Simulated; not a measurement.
## Does relaxation matter for the field gradients of GaH7N2F4?

Start: a computed structure from the Materials Project (it need not be an observed phase).

Space group C2/m (No. 12); a = 10.7162, b = 6.8525, c = 7.5767 Å, β = 119.18°.

| site | Wyckoff | site symmetry | x | y | z |
| --- | --- | --- | --- | --- | --- |
| Ga1 | 2a | 2/m | 0.0000 | 0.0000 | 0.0000 |
| Ga2 | 2c | 2/m | 0.0000 | 0.0000 | 0.5000 |
| H3 | 4i | m | 0.2083 | 0.0000 | 0.9266 |
| H4 | 4i | m | 0.4711 | 0.0000 | 0.7665 |
| H5 | 8j | 1 | 0.3157 | 0.1204 | 0.6635 |
| H7 | 8j | 1 | 0.7374 | 0.1215 | 0.8565 |
| H9 | 4i | m | 0.3634 | 0.0000 | 0.5113 |
| N17 | 4i | m | 0.7915 | 0.0000 | 0.9381 |
| N18 | 4i | m | 0.3683 | 0.0000 | 0.6492 |
| F21 | 4g | 2 | 0.5000 | 0.2243 | 0.0000 |
| F23 | 4i | m | 0.0693 | 0.0000 | 0.3025 |
| F24 | 8j | 1 | 0.6403 | 0.3030 | 0.6498 |

One atom of each set is listed; the run and its k-mesh use a cell of 28 atoms with edges of 6.36, 6.36, 7.58 Å.

Method: Kohn–Sham DFT, PBE, plane waves and PAW, scalar-relativistic, 420 eV cutoff, Γ-centred 4×4×3 k-points, Fermi–Dirac smearing 0.02 eV.

The largest force at the start is 0.15 eV/Å. Relaxing the ions at fixed cell moves them by 0.402 Å at most (atom 4, H) and 0.156 Å rms. End positions:

Ga1 (0.0000, 0.0000, 0.0000)
Ga2 (0.0000, 0.0000, 0.5000)
H3 (0.2128, 0.0000, 0.9327)
H4 (0.4517, 0.0000, 0.8005)
H5 (0.3036, 0.1202, 0.6394)
H7 (0.7391, 0.1213, 0.8528)
H9 (0.3982, 0.0000, 0.5482)
N17 (0.7922, 0.0000, 0.9358)
N18 (0.3665, 0.0000, 0.6553)
F21 (0.5000, 0.2230, 0.0000)
F23 (0.0697, 0.0000, 0.3026)
F24 (0.6382, 0.3018, 0.6470)

```tsv
site	moved (Å)	first shell before	first shell after	V_zz before (10²¹ V/m²)	η before
Ga1	0.000	4 F at 1.89–2.04 Å, 2 N at 2.05 Å	4 F at 1.90–2.04 Å, 2 N at 2.03 Å	11.01	0.16
Ga2	0.000	6 F at 1.93–1.97 Å	6 F at 1.92–1.97 Å	3.46	0.11
H3	0.048	1 N at 1.02 Å	1 N at 1.02 Å	3.34	0.04
H4	0.402	1 N at 1.02 Å	1 N at 1.03 Å	3.29	0.02
H5	0.164	1 N at 1.03 Å	1 N at 1.03 Å	2.91	0.04
H9	0.340	1 N at 1.02 Å	1 N at 1.02 Å	3.42	0.04
N17	0.022	3 H at 1.02–1.03 Å, 1 Ga at 2.05 Å	3 H at 1.02–1.03 Å, 1 Ga at 2.03 Å	-3.95	0.15
N18	0.059	4 H at 1.02–1.03 Å	4 H at 1.02–1.03 Å	0.72	0.98
F21	0.009	1 Ga at 1.89 Å; also 2 H at 2.25 Å	1 Ga at 1.90 Å; also 2 H at 2.03 Å	9.83	0.06
F24	0.023	1 Ga at 1.93 Å; also 4 H at 1.87–2.40 Å	1 Ga at 1.92 Å; also 3 H at 1.87–2.34 Å	9.93	0.05
```

**Question.** How do the gradients change?

**Answer.** 

| site | V_zz after | η after | change of V_zz |
| --- | --- | --- | --- |
| Ga1 | 10.80 | 0.40 | -0.21 |
| Ga2 | 4.03 | 0.07 | +0.57 |
| H3 | 3.37 | 0.04 | +0.03 |
| H4 | 2.99 | 0.07 | -0.30 |
| H5 | 2.93 | 0.03 | +0.02 |
| H9 | 3.42 | 0.03 | 0.00 |
| N17 | -3.81 | 0.18 | +0.14 |
| N18 | 1.05 | 0.09 | +0.33 |
| F21 | 10.21 | 0.08 | +0.38 |
| F24 | 9.75 | 0.08 | -0.18 |

The largest change of V_zz is on Ga2, from 3.46 to 4.03. The whole tensor moves most on H9, by 1.72 along its most changed direction. In per cent, |V_zz| changes by -2 to +17 on Ga, -9 to +1 on H, -4 to +45 on N, -2 to +4 on F (all sites that start above 0.5). Where |V_zz| stays above 0.1 and the axes keep their order, η moves most on Ga1, from 0.16 to 0.40. On N18 V_xx and V_yy change places (or their axes turn by over 50°), so the two values of η hide a larger change. The table leaves out 2 of the 12 sites, with |V_zz| up to 11.82; their tensors move by 0.20 at most along any direction. The statements above cover all sites.

The lattice is static: at room temperature ammonium and NH₃ may turn and average the couplings of their hydrogen.

Timing: of two timed runs behind this (inputs of 28 atoms), the shorter needed 40 s of wall time and the longer 2.9 min, on one thread of Arm Neoverse V1. Launch command: `dft run input.yaml --threads 1 --pin off --max-ram 3072MiB --backend cpu --events-out ev --progress --plain --runs-dir out`. The hosts were shared, and the program was a development build.
